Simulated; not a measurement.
The system is In2SbAs.

```
Sb In As
1.0
     2.26983    1.31049    7.40137
    -2.26983    1.31049    7.40137
     0.00000   -2.62098    7.40137
Sb In As
1 2 1
Direct
  0.62469 0.62469 0.62469
  0.49513 0.49513 0.49513
  0.00491 0.00491 0.00491
  0.12526 0.12526 0.12526
```

The cell comes from a database or a generator and needn't be the stable form of this composition.

| Item | Value |
| --- | --- |
| Program | unnamed code |
| Task | single point |
| Functional | PBE |
| Potentials or basis | built-in PAW |
| Cutoff | 420 eV (not typed: the program's choice for these potentials) |
| k mesh | 7 × 7 × 7 |
| Occupations | fermi-dirac, width 0.05 eV |
| Spin | no spin polarisation |

On this cell: pressure 0.0 GPa; largest force 0.034 eV/Å; band gap on the k mesh none (metal or under the smearing width).

The same run follows on a disturbed copy (atoms moved at random, drawn with an rms of 0.05 Å):

```
CELL_PARAMETERS angstrom
2.26983 1.31049 7.40137
-2.26983 1.31049 7.40137
0.00000 -2.62098 7.40137
ATOMIC_POSITIONS crystal
Sb 0.63387 0.62413 0.61144
In 0.49710 0.49458 0.49111
In 0.00015 0.99441 0.01803
As 0.12238 0.12699 0.12438
```

Task: What does the disturbed cell give?

Result: The energy (extrapolated to zero smearing) moves by +8.8 meV/atom; pressure 0.1 GPa; largest force 0.701 eV/Å; band gap on the k mesh 0.11 eV, direct.

Forces on the atoms (eV/Å):
```
Sb  -0.054 -0.698  0.035
In  -0.085 -0.045 -0.027
In   0.038  0.683 -0.003
As   0.101  0.060 -0.006
```

Stress tensor (GPa, compression positive):
```
-0.74  0.01 -0.01
 0.01  0.76  0.60
-0.01  0.60  0.25
```

Caveats: odd divisions of the mesh miss points on the zone boundary, where band edges often lie, so the gap on the mesh can be too wide (some runs); spin-orbit coupling is left out, which moves the levels of the heavy elements (some runs).

A k mesh can miss the band edges.

Of two timed runs behind this (PBE single point; inputs of 4 atoms), the shorter took 6.8 s of wall time and the longer 34 s, on 2 threads of Intel Xeon Platinum 8488C (Sapphire Rapids). Launch command: `dft run input.yaml --threads 2 --pin off --max-ram 5120MiB --backend cpu --events-out ev --progress --plain --runs-dir out`. The hosts were shared with other jobs. The program was a development build.
